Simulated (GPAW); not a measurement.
CuCl4 in GPAW: the effect of functional

The system is CuCl4.

```
Cu Cl
1.0
    -2.43256    2.43256    5.23462
     2.43256   -2.43256    5.23462
     2.43256    2.43256   -5.23462
Cu Cl
1 4
Direct
  0.00000 0.00000 0.00000
  0.37882 0.88317 0.00000
  0.88317 0.37882 0.00000
  0.62118 0.62118 0.50435
  0.11683 0.11683 0.49565
```

The cell comes from a database or a generator and needn't be the stable form of this composition.

Alike in all runs:

```yaml
Program: GPAW 26.7.0
Task: band structure
Cutoff: 600 eV
Basis: pw
k_mesh: 5 × 5 × 5
Occupations: fermi-dirac, width 0.05 eV
Spin: no spin polarisation
```

```tsv
functional	potentials or basis	pressure (GPa)	largest force (eV/Å)
r2SCAN	GPAW PAW data sets (gpaw-data 1.2.1)	-2.0	0.28
PBEsol	PAW data sets generated in the run's folder for this functional	?	?
LDA	the program's PAW data sets (release 1.2.1) made for this functional	-5.0	0.43
```

Question: What does the run with functional PBEsol give?

Answer: Pressure -2.7 GPa; largest force 0.26 eV/Å.

Caveats: all runs use coarse meshes; with this Cu data set, volumes or pressures lay over 1.5 % or 2 GPa off other programs in two to four cells of ten; an odd number of electrons without spin polarisation forces a metal; a magnetic or distorted state may lie lower; the run has no spin polarisation; the PAW data sets were made with another functional, which shifts forces and pressure a little (some runs).

Wall-clock times with 5 atoms in the input: PBEsol band structure, 4.6 min on one thread of Arm Neoverse V1; LDA band structure, 4.7 min on one thread of Arm Neoverse V1; r2SCAN band structure, 11 min on one thread of Arm Neoverse V2. The times give a sense of scale, and aren't a controlled comparison. The hosts were shared with other jobs, which can slow a run.
